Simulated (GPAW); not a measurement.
Crystal: MgS3.

```
S Mg
1.0
     4.23063    0.00000    0.00000
     0.00000    4.83045    0.00000
     0.00000    0.00000    3.66443
S Mg
3 1
Cartesian
  2.1153 2.4152 2.3992
  0.0000 0.0000 1.2652
  2.1153 0.0000 2.0406
  0.0000 2.4152 0.4025
```

The cell comes from a database or a generator and needn't be the stable form of this composition.

Base run:

| Property | Result |
| --- | --- |
| Program | GPAW 26.7.0 |
| Functional | PBEsol |
| Potentials or basis | PAW data sets generated in the run's folder for this functional |
| Cutoff | 800 eV |
| Basis | pw |
| k mesh | 5 × 5 × 6 |
| Occupations | fermi-dirac, width 0.05 eV |
| Spin | no spin polarisation |

Its results: pressure -1.0 GPa; largest force 0.339 eV/Å.

**Question.** The run is repeated on the same cell with these changes: functional from PBEsol to LDA; potentials or basis from PAW data sets generated in the run's folder for this functional to the program's PAW data sets (release 1.2.1) made for this functional. What comes out?

**Answer.** Pressure -2.7 GPa; largest force 0.347 eV/Å.

Wall-clock times with 4 atoms in the input: LDA band structure, 2.4 min; PBEsol band structure, 2.5 min. They ran on one thread of Arm Neoverse V1. Each time covers all that its run computed. The hosts were shared with other jobs.
